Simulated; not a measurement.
# MnO2 (P4_2/mnm): a series of runs, part 2 of 2

Earlier steps stand in the parts before.

## Step 4: Band structure, r2SCAN, collinear spin, ferromagnetic start

Input file input.yaml:

```yaml
crystal:
  lattice:
    - [4.4004184607, 0.0, 0.0]
    - [0.0, 4.4004184607, 0.0]
    - [0.0, 0.0, 2.86707794]
  atoms:
    - { symbol: Mn, position: [0.5, 0.5, 0.5], spin: 4.0 }
    - { symbol: Mn, position: [0.0, 0.0, 0.0], spin: 4.0 }
    - { symbol: O, position: [0.80491615, 0.19508385, 0.5] }
    - { symbol: O, position: [0.69508385, 0.69508385, 0.0] }
    - { symbol: O, position: [0.19508385, 0.80491615, 0.5] }
    - { symbol: O, position: [0.30491615, 0.30491615, 0.0] }
kpoints:
  mp_grid: { grid: [6, 6, 9] }
  band_path:
    path:
      - [0.0, 0.0, 0.0]
      - [0.0, 0.5, 0.0]
      - [0.5, 0.5, 0.0]
      - [0.0, 0.0, 0.0]
      - [0.0, 0.0, 0.5]
      - [0.0, 0.5, 0.5]
      - [0.5, 0.5, 0.5]
      - [0.0, 0.0, 0.5]
    npoints: 8
scf:
  occupations: { method: fermi_dirac, width: 0.05 }
hamiltonian:
  xc: r2scan
  pseudopotentials: { kind: all_electron, lapw: { basis_error: 0.002 } }
magnetization:
  spin_polarized: true
output:
  forces: true
  stress: true
  eigenvalues: true
```

Launch:

```console
> dft run input.yaml --threads 4 --pin off --max-ram 14336MiB --backend cpu --events-out ev --progress --plain --runs-dir out
```

Run time: 24 s. Hardware: 4 threads of AMD EPYC 9R45 (Zen 5), shared host; peak memory 1.3 GiB.

The run converged. Its results:

```yaml
Free_energy: -71268.2060 eV
Pressure: -1.0 GPa
Largest_force: 0.055 eV/Å
Band_gap_on_the_k_mesh: 0.26 eV, direct
Band_gap_along_the_path: 0.26 eV, direct
Net_moment: 6.00 μB per cell
Absolute_moment: 6.24 μB per cell
Site_moments: Mn +2.70; O +0.07 μB
```

Forces in eV/Å, atoms in the order of the input:
```
Mn   0.000  0.000  0.000
Mn   0.000  0.000  0.000
O    0.039 -0.039  0.000
O   -0.039 -0.039  0.000
O   -0.039  0.039  0.000
O    0.039  0.039  0.000
```

Stress tensor (GPa, compression positive):
```
-0.78  0.00  0.00
 0.00 -0.78  0.00
 0.00  0.00 -1.30
```

Levels at the corners of the path, in eV from the valence-band top:
Spin up:
| point | band 36 | band 37 | band 38 | band 39 | band 40 | band 41 | band 42 | band 43 | band 44 | band 45 |
| --- | --- | --- | --- | --- | --- | --- | --- | --- | --- | --- |
| Γ | -1.42 | -1.00 | -1.00 | -0.53 | -0.50 | 0.26 | 3.29 | 3.29 | 3.97 | 8.60 |
| X | -1.59 | -1.50 | -1.50 | -0.90 | -0.90 | 2.74 | 2.74 | 3.09 | 3.09 | 11.05 |
| M | -2.35 | -1.90 | -1.90 | -0.18 | -0.18 | 1.92 | 1.92 | 3.26 | 3.26 | 12.35 |
| Γ | -1.42 | -1.00 | -1.00 | -0.53 | -0.50 | 0.26 | 3.29 | 3.29 | 3.97 | 8.60 |
| Z | -2.70 | -1.32 | -1.32 | -0.34 | -0.34 | 1.82 | 1.82 | 2.30 | 2.30 | 13.59 |
| R | -2.66 | -1.80 | -1.80 | -0.25 | -0.25 | 0.72 | 0.72 | 3.86 | 3.86 | 13.43 |
| A | -2.36 | -1.08 | -1.08 | -0.80 | -0.80 | 2.33 | 2.33 | 2.49 | 2.49 | 12.66 |
| Z | -2.70 | -1.32 | -1.32 | -0.34 | -0.34 | 1.82 | 1.82 | 2.30 | 2.30 | 13.59 |
Spin down:
```tsv
point	band 31	band 32	band 33	band 34	band 35	band 36	band 37	band 38
Γ	-1.43	-0.68	-0.68	0.00	1.03	1.36	1.53	1.53
X	-2.62	-2.62	-0.91	-0.91	1.76	1.76	2.15	2.15
M	-2.33	-2.33	-1.70	-1.70	1.04	1.04	1.54	1.54
Γ	-1.43	-0.68	-0.68	0.00	1.03	1.36	1.53	1.53
Z	-2.79	-2.79	-2.11	-2.11	2.16	2.16	2.35	2.35
R	-2.63	-2.63	-1.31	-1.31	1.25	1.25	2.16	2.16
A	-1.53	-1.53	-1.17	-1.17	2.01	2.01	2.24	2.24
Z	-2.79	-2.79	-2.11	-2.11	2.16	2.16	2.35	2.35
```

Caveat: the magnetic or orbital state may not be the lowest; only a ferromagnetic start was run, and an antiferromagnetic order may lie lower in energy. r2SCAN opens gaps a little over a GGA but as a rule still falls short of measured ones.

## Step 5: Band structure, PBE, collinear spin, ferromagnetic start

input.yaml: that of step 4 with these lines changed.

```diff
@@ -28,3 +28,3 @@
 hamiltonian:
-  xc: r2scan
+  xc: pbe
   pseudopotentials: { kind: all_electron, lapw: { basis_error: 0.002 } }
```

Potentials or basis: all-electron LAPW, scalar-relativistic.

Launch:

```console
> dft run input.yaml --threads 4 --pin off --max-ram 14336MiB --backend cpu --events-out ev --progress --plain --runs-dir out
```

Output:

```text
Warning: RAYON_NUM_THREADS=4 ignored (pool sized by the plan → 4); use --threads N
LAPW: plane waves up to 10.615 Å⁻¹, error target 2.0e-3 eV per atom; small_component_spin mean_spin; O in spheres of 0.850 Å, 8 of its electrons in bands, Dirac shells []; Mn in spheres of 1.029 Å, 21 of its electrons in bands, Dirac shells [] (how accurate: hamiltonian.pseudopotentials.lapw.basis_error, Limitations)
Engine: dft, x86_64-unknown-linux-gnu
Pseudopotentials: kind: all_electron
Pseudopotential: Mn, LAPW, valence charge 21, lapw/all_electron/scalar/gaussian/Mn, Koelling and Harmon's equation, gaussian nucleus
Pseudopotential: O, LAPW, valence charge 8, lapw/all_electron/scalar/gaussian/O, Koelling and Harmon's equation, gaussian nucleus
Functional definition: PBE
  parameter kappa = 0.804
[... 67 lines left out ...]
  max |Σ_I F_I| component: 0.00e0 eV/Å
--- Stress (GPa, compression-positive) ---
        6.273474       0.000000       0.000000
        0.000000       6.273474       0.000000
        0.000000       0.000000       5.294021
  P = ⅓ Tr σ = 5.9470 GPa (59.470 kbar)
--- Band table (eV; the first three rows and the last of 100) ---
  k-point 0 ↑: bands = ["-614.2015", "-614.2015", "-614.1706", "-614.1706", "-614.1250", "-614.1250", "-494.6427", "-494.6427", "-494.6427", "-494.6427", "-70.8372", "-70.8344", "-39.5736", "-39.5657", "-39.5161", "-39.5161", "-39.4438", "-39.4438", "-8.9753", "-7.1260", "-6.7148", "-6.7148", "3.0140", "3.6881", "4.3187", "5.2204", "5.2204", "6.9786", "6.9786", "7.5571", "8.2951", "8.4120", "8.5563", "8.5563", "8.7211", "9.3897", "9.8461", "9.8461", "10.4126", "10.9808", "11.0289", "13.9247", "13.9247", "14.6521", "18.7532", "22.0991", "22.0991", "24.6208", "25.8456", "26.2327"]
  k-point 1 ↑: bands = ["-614.2015", "-614.2015", "-614.1706", "-614.1706", "-614.1250", "-614.1250", "-494.6427", "-494.6427", "-494.6427", "-494.6427", "-70.8361", "-70.8335", "-39.5864", "-39.5791", "-39.5138", "-39.5138", "-39.4431", "-39.4431", "-8.8529", "-7.0869", "-6.7376", "-6.7376", "3.1854", "3.8089", "4.4599", "5.1152", "5.1152", "7.0112", "7.1963", "7.1963", "7.9042", "8.2716", "8.2716", "8.4363", "8.8276", "9.4272", "10.0841", "10.0841", "10.2511", "10.9228", "11.2754", "13.6697", "13.6697", "14.4670", "19.1700", "22.6072", "22.6072", "24.8284", "25.8399", "26.3555"]
  k-point 2 ↑: bands = ["-614.2015", "-614.2015", "-614.1706", "-614.1706", "-614.1250", "-614.1250", "-494.6427", "-494.6427", "-494.6427", "-494.6427", "-70.8332", "-70.8311", "-39.6188", "-39.6129", "-39.5081", "-39.5081", "-39.4413", "-39.4413", "-8.5123", "-7.0101", "-6.7958", "-6.7958", "3.6565", "4.1253", "4.8739", "5.0002", "5.0002", "6.0546", "7.0282", "7.4622", "7.4622", "7.8446", "7.8446", "8.4257", "8.8611", "9.4467", "9.8788", "10.4657", "10.4657", "10.7534", "11.7266", "13.2147", "13.2147", "13.9368", "20.2340", "23.8013", "23.8013", "25.1494", "25.8460", "26.6555"]
  k-point 49 ↓: bands = ["-613.2340", "-613.2340", "-613.1934", "-613.1934", "-613.1449", "-613.1449", "-494.5592", "-494.5592", "-494.5592", "-494.5592", "-67.7706", "-67.7706", "-36.7236", "-36.7236", "-36.5119", "-36.5119", "-36.4466", "-36.4466", "-6.9518", "-6.9518", "-6.8154", "-6.8154", "4.5859", "4.5859", "5.0045", "5.0045", "6.2267", "6.2267", "7.0565", "7.0565", "9.2006", "9.2006", "9.5937", "9.5937", "12.3048", "12.3048", "12.3257", "12.3257", "12.7175", "12.7175", "14.2660", "14.2660", "14.5037", "14.5037", "23.0330", "23.0330", "24.9017", "24.9017", "26.4312", "26.4312"]
```

Run time: 20 s. Hardware: 4 threads of AMD EPYC 9R45 (Zen 5), shared host; peak memory 1.1 GiB.

Results:

```
Free energy             : -71249.8292 eV
Pressure                : 5.9 GPa
Band gap along the path : none (metal or under the smearing width)
Net moment              : 5.99 μB per cell
Absolute moment         : 6.14 μB per cell
Site moments            : Mn +2.59; O +0.11 μB
```

Levels at the corners of the path, in eV from the Fermi level:
Spin up:
```
point  band 37  band 38  band 39  band 40  band 41  band 42  band 43  band 44
    Γ    -1.35    -1.35    -0.78    -0.22    -0.17     2.73     2.73     3.46
    X    -1.49    -1.49    -0.78    -0.78     2.21     2.21     2.49     2.49
    M    -2.26    -2.26    -0.12    -0.12     1.47     1.47     2.70     2.70
    Γ    -1.35    -1.35    -0.78    -0.22    -0.17     2.73     2.73     3.46
    Z    -1.19    -1.19    -0.25    -0.25     1.30     1.30     1.74     1.74
    R    -2.08    -2.08    -0.14    -0.14     0.25     0.25     3.25     3.25
    A    -1.15    -1.15    -0.84    -0.84     1.76     1.76     1.93     1.93
    Z    -1.19    -1.19    -0.25    -0.25     1.30     1.30     1.74     1.74
```
Spin down:
```tsv
point	band 32	band 33	band 34	band 35	band 36	band 37
Γ	-1.05	-1.05	-0.45	0.07	0.39	0.53
X	-2.96	-1.30	-1.30	0.77	0.77	1.13
M	-2.62	-2.04	-2.04	0.10	0.10	0.54
Γ	-1.05	-1.05	-0.45	0.07	0.39	0.53
Z	-3.19	-2.49	-2.49	1.10	1.10	1.39
R	-3.05	-1.66	-1.66	0.25	0.25	1.11
A	-1.95	-1.56	-1.56	1.06	1.06	1.15
Z	-3.19	-2.49	-2.49	1.10	1.10	1.39
```

Caveat: the magnetic or orbital state may not be the lowest; semilocal functionals often make such compounds metallic where correlation or magnetic order opens a gap, which also shifts bond lengths; only a ferromagnetic start was run, and an antiferromagnetic order may lie lower in energy.
